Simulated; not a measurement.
**ScS: from pressures at one cell to lattice constants**

```
Sc S
1.0
     0.00000    2.58300    2.58300
     2.58300    0.00000    2.58300
     2.58300    2.58300    0.00000
Sc S
1 1
Cartesian
  2.5830 2.5830 2.5830
  0.0000 0.0000 0.0000
```

The cell is COD entry 1539525, as deposited and not checked against the literature; nothing was relaxed.

Spin polarisation is left out, and whether a magnetic state lies lower isn't shown here.

All-electron LAPW, scalar-relativistic.

Settings: a Γ-centred 10×10×10 k mesh, Fermi–Dirac smearing of 0.02 eV, basis error target 0.25 meV/atom, no spin polarisation.

With PBE, a Birch–Murnaghan fit over five volumes gives V0 = 17.75 Å³/atom, B0 = 99.6 GPa and B0′ = 4.26. At the listed cell (17.23 Å³/atom) the functionals give these pressures:

```
functional  P (GPa)
       PBE     3.12
       LDA    -4.33
    PBEsol    -1.23
    r²SCAN     2.73
```

Problem. Taking the stiffness at this cell, B = B0 + B0′P = 112.9 GPa, to hold for all functionals, estimate each one's zero-pressure volume for this shape.

Solution. Murnaghan's form from the cell, V0 = V (1 − B0′P/B)^(−1/B0′), gives LDA 16.63, PBEsol 17.05, r²SCAN 17.68 Å³/atom, against 17.75 for PBE; in length, LDA -2.1 %, PBEsol -1.3 %, r²SCAN -0.1 % from PBE. Each functional's own stiffness differs, by 20 to 30 % at times, and the shifts of volume are uncertain by as much.

Problem. A second LDA run at V/V(cell) = 0.96 gives 0.13 GPa. Use both LDA points to improve its estimate.

Solution. The mean modulus over that step is −ΔP/Δln V = 109 GPa. A Murnaghan curve with the same B0′ through both points has B0 = 119 GPa and V0 = 16.56 Å³/atom, which replaces the first estimate of 16.63.

Problem. A second r²SCAN run at V/V(cell) = 0.96 gives 7.96 GPa. Use both r²SCAN points to improve its estimate.

Solution. The mean modulus over that step is −ΔP/Δln V = 128 GPa. A Murnaghan curve with the same B0′ through both points has B0 = 106 GPa and V0 = 17.66 Å³/atom, which confirms the first estimate of 17.68.

Run times: 10 timed runs behind this (inputs of 2 atoms) needed 10 to 19 s of wall time each (median 12 s), on one thread (processor not recorded). The program was a development build.
